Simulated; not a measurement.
Input and command of a plane-wave DFT calculation:

```yaml
crystal:
  lattice:
    - [2.7428503123, 1.4396230601, 2.06267]
    - [-2.7428503123, 1.4396230601, 2.06267]
    - [0.0, -2.8792461203, 2.06267]
  atoms:
    - { symbol: Li, position: [0.5, 0.5, 0.5] }
    - { symbol: Pb, position: [0.0, 0.0, 0.0] }
basis:
  ecutwfc: 500
kpoints:
  mp_grid: { grid: [12, 12, 12] }
hamiltonian:
  xc: r2scan
scf:
  occupations: { method: gaussian, width: 0.15 }
output:
  forces: true
  stress: true
  eigenvalues: true
```

```bash
dft run input.yaml --threads 1 --pin off --max-ram 2560MiB --backend cpu --events-out ev --progress --plain --runs-dir out
```

Processor: Arm Neoverse V2, 1 thread, on a host shared with other jobs.

**Question.** How long does it run, and how much memory does it take?

**Answer.** About 35 s on 1 thread of Arm Neoverse V2, on a shared host, peak memory 0.68 GiB. It solves 13 bands at 476 k points (the mesh reduced by symmetry) with about 1243 plane waves, in 6 SCF iterations.
